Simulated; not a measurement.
## MnRh: the effect of fixed moment

Crystal: MnRh.

```
Rh Mn
1.0
     3.04400    0.00000    0.00000
     0.00000    3.04400    0.00000
     0.00000    0.00000    3.04400
Rh Mn
1 1
Direct
  0.50000 0.50000 0.50000
  0.00000 0.00000 0.00000
```

Alike in all runs:

| Quantity | Value |
| --- | --- |
| Program | unnamed code |
| Task | single point |
| Functional | PBE |
| Potentials or basis | built-in PAW |
| Cutoff | 420 eV (not typed: the program's choice for these potentials) |
| k mesh | 7 × 7 × 7 |
| Occupations | fermi-dirac, width 0.05 eV |

Problem. One run gave: energy over the lowest run 42.4 meV/atom; pressure -5.2 GPa. Which fixed moment did it use?
A. 1.1
B. 2.3
C. 4.6
D. 3.4
E. 5.8

Solution. D.

| fixed moment | spin | starting moments | energy over the lowest run (meV/atom) | pressure (GPa) |
| --- | --- | --- | --- | --- |
| 0 | collinear spin, program default start | - | 578.6 | -19.2 |
| 1.1 | collinear spin, ferromagnetic start | [0.1434782609, 0.9565217391] μB | 471.7 | -14.2 |
| 2.3 | collinear spin, ferromagnetic start | [0.3, 2.0] μB | 242.4 | -9.3 |
| 3.4 | collinear spin, ferromagnetic start | [0.4434782609, 2.9565217391] μB | 42.4 | -5.2 |
| 4.6 | collinear spin, ferromagnetic start | [0.6, 4.0] μB | 0.0 | 2.0 |
| 5.8 | collinear spin, ferromagnetic start | [0.7565217391, 5.0434782609] μB | 441.4 | 16.1 |
| 6.9 | collinear spin, ferromagnetic start | [0.9, 6.0] μB | 1417.8 | 34.8 |
| 9.2 | collinear spin, ferromagnetic start | [1.2, 8.0] μB | 5835.7 | 98.8 |

Caveats: the total moment is fixed, so each spin has its own Fermi level; the thresholds are loose for stress; the starting moments weren't kept (some runs); the pressure on the cell as given is tens of GPa (some runs).

Cost: 8 timed runs behind this (PBE single point; inputs of 2 atoms) took 0.97 to 2.1 s of wall time each (median 1.6 s), on 2 threads of Arm Neoverse V1. Launch command: `dft run input.yaml --threads 2 --pin off --max-ram 5632MiB --backend cpu --events-out ev --progress --plain --runs-dir out`. The hosts were shared with other jobs. The program was a development build.
